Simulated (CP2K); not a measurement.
The system is Sn2Ir.

```
Ir Sn
1.0
     4.48164    0.00000    0.00000
     2.24082    3.88122    0.00000
     2.24082    1.29374    3.65925
Ir Sn
1 2
Direct
  0.00000 0.00000 0.00000
  0.75000 0.75000 0.75000
  0.25000 0.25000 0.25000
```

```yaml
Program: CP2K 2026.2
Task: single point
Functional: PBE
Potentials_or_basis: POTENTIAL_UZH Ir GTH-PBE-q17, Sn GTH-PBE-q4; TZVP-MOLOPT-PBE-GTH basis
Density_cutoff: 6123 eV
k_mesh: 7 × 7 × 7
Occupations: fermi-dirac, width 0.05 eV
Spin: no spin polarisation
```

On this cell: pressure 7.8 GPa; largest force zero by symmetry; band gap on the k mesh none (metal or under the smearing width).

The same run follows on a disturbed copy (atoms moved at random, drawn with an rms of 0.05 Å):

```
Ir Sn
1.0
     4.48164    0.00000    0.00000
     2.24082    3.88122    0.00000
     2.24082    1.29374    3.65925
Ir Sn
1 2
Cartesian
  -0.0458 0.0436 -0.0165
  6.7280 3.8544 2.6939
  2.2359 1.3178 0.9000
```

Problem. What does the disturbed cell give?

Solution. The energy (extrapolated to zero smearing) moves by +10.8 meV/atom; pressure 8.1 GPa; largest force 0.616 eV/Å; band gap on the k mesh none (metal or under the smearing width).

Forces on the atoms (eV/Å):
```
Ir   0.385 -0.435 -0.138
Sn  -0.210  0.516  0.264
Sn  -0.175 -0.081 -0.126
```

Stress tensor (GPa, compression positive):
```
 6.86  0.00 -0.03
 0.00  8.63 -0.51
-0.03 -0.51  8.84
```

Caveats: the basis of atomic orbitals isn't converged, which shifts pressures, moduli and gaps.

Of two timed runs behind this (PBE single point; inputs of 3 atoms), the shorter needed 59 s of wall time and the longer 75 s, on one thread of Arm Neoverse V1. Launch command: `OMP_NUM_THREADS=1 cp2k.psmp -i sn2ir_scf.inp -o sn2ir_scf.out`. The hosts were shared, so the times are rough.
